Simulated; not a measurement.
Structure: a 6-atom cell of BAsO4 started from a crystallographic database, at its r2SCAN minimum. Space group I-4 (No. 82), tetragonal; a = 4.485 Å, c = 6.813 Å in the conventional setting, 11.42 Å³ an atom. Around B lie 4 O at 1.47 Å; around As lie 4 O at 1.69 Å; around O lie 1 B at 1.47 Å and 1 As at 1.69 Å.

```cif
data_structure
_symmetry_space_group_name_H-M 'I-4'
_symmetry_Int_Tables_number 82
_cell_length_a 4.4851
_cell_length_b 4.4851
_cell_length_c 6.8133
_cell_angle_alpha 90.000
_cell_angle_beta 90.000
_cell_angle_gamma 90.000
_cell_volume 137.06
loop_
_atom_site_label
_atom_site_type_symbol
_atom_site_symmetry_multiplicity
_atom_site_Wyckoff_symbol
_atom_site_fract_x
_atom_site_fract_y
_atom_site_fract_z
_atom_site_occupancy
B1 B 2 c 0.00000 0.50000 0.25000 1
As1 As 2 a 0.00000 0.00000 0.00000 1
O1 O 8 g 0.15797 0.27545 0.13253 1
```

4 runs of a PAW code on this cell differ in the functional (and in the settings that go with it). Levels are in eV from each run's valence top; v1 is the last filled band, c1 the first empty one.

Run A, mean stress -2.1 GPa (compression positive):

| point | v4 | v3 | v2 | v1 | c1 | c2 |
| --- | --- | --- | --- | --- | --- | --- |
| Γ | -0.72 | -0.52 | -0.52 | -0.46 | 6.52 | 9.55 |
| X | -0.71 | -0.29 | -0.28 | -0.26 | 7.82 | 10.55 |
| P | -0.72 | -0.45 | -0.38 | -0.30 | 7.81 | 10.50 |
| N | -1.17 | -0.88 | -0.31 | 0.00 | 7.74 | 10.44 |
| M | -2.03 | -1.73 | -0.03 | -0.03 | 8.44 | 10.19 |
| S | -1.38 | -0.97 | -0.20 | -0.12 | 8.17 | 9.89 |

Run B, mean stress -1.0 GPa (compression positive):

| point | v4 | v3 | v2 | v1 | c1 | c2 |
| --- | --- | --- | --- | --- | --- | --- |
| Γ | -0.72 | -0.53 | -0.53 | -0.43 | 7.63 | 10.57 |
| X | -0.74 | -0.31 | -0.30 | -0.26 | 8.95 | 11.58 |
| P | -0.74 | -0.46 | -0.38 | -0.33 | 8.94 | 11.53 |
| N | -1.18 | -0.91 | -0.32 | 0.00 | 8.87 | 11.48 |
| M | -2.07 | -1.75 | -0.04 | -0.04 | 9.60 | 11.25 |
| S | -1.40 | -0.99 | -0.21 | -0.13 | 9.31 | 10.90 |

Run C, mean stress +6.6 GPa (compression positive):

| point | v4 | v3 | v2 | v1 | c1 | c2 |
| --- | --- | --- | --- | --- | --- | --- |
| Γ | -0.72 | -0.51 | -0.51 | -0.48 | 4.86 | 7.84 |
| X | -0.65 | -0.29 | -0.26 | -0.24 | 5.97 | 8.81 |
| P | -0.68 | -0.43 | -0.36 | -0.26 | 5.98 | 8.70 |
| N | -1.14 | -0.83 | -0.29 | 0.00 | 5.91 | 8.67 |
| M | -1.98 | -1.68 | -0.01 | -0.01 | 6.56 | 8.48 |
| S | -1.34 | -0.94 | -0.17 | -0.10 | 6.31 | 8.13 |

Run D, mean stress -1.0 GPa (compression positive):

| point | v4 | v3 | v2 | v1 | c1 | c2 |
| --- | --- | --- | --- | --- | --- | --- |
| Γ | -0.72 | -0.53 | -0.53 | -0.44 | 6.86 | 9.79 |
| X | -0.73 | -0.31 | -0.30 | -0.26 | 8.16 | 10.80 |
| P | -0.73 | -0.46 | -0.38 | -0.32 | 8.15 | 10.74 |
| N | -1.18 | -0.91 | -0.32 | 0.00 | 8.08 | 10.70 |
| M | -2.06 | -1.74 | -0.04 | -0.04 | 8.81 | 10.46 |
| S | -1.40 | -0.99 | -0.21 | -0.13 | 8.52 | 10.11 |

**Question.** Match the runs to PBE, r2SCANh, HSE06, PBE0.

**Answer.** A is r2SCANh, B is PBE0, C is PBE, D is HSE06. In order of the gap: PBE 4.86, r2SCANh 6.52, HSE06 6.86, PBE0 7.63 eV.

Calculated for a static, non-magnetic cell.

Spin-orbit coupling is left out.

The program warns that its thresholds are loose for a hybrid's stress.

The meshes of the hybrids are coarse, so their gaps aren't converged to the digits shown.

Wall time of the runs with 6 atoms in the input: PBE band structure, 7.2 s on 2 threads; PBE relaxation, 40 s on 2 threads; r2SCANh single point, 40 s on one NVIDIA H100 GPU, with 2 threads; HSE06 single point, 56 s on one NVIDIA H100 GPU, with 2 threads; PBE0 single point, 63 s on one NVIDIA H100 GPU, with 2 threads; r2SCAN relaxation, 75 s on 2 threads. They ran on 2 threads of AMD EPYC 7R13 (Zen 3), plus one NVIDIA H100 GPU for 3 of the runs. Launch command of the longest: `dft run input.yaml --threads 2 --pin off --max-ram 20275MiB --backend cpu --events-out ev --progress --plain --runs-dir out`. This isn't a like-for-like benchmark. The hosts were shared, so the times are rough. The program was a development build.
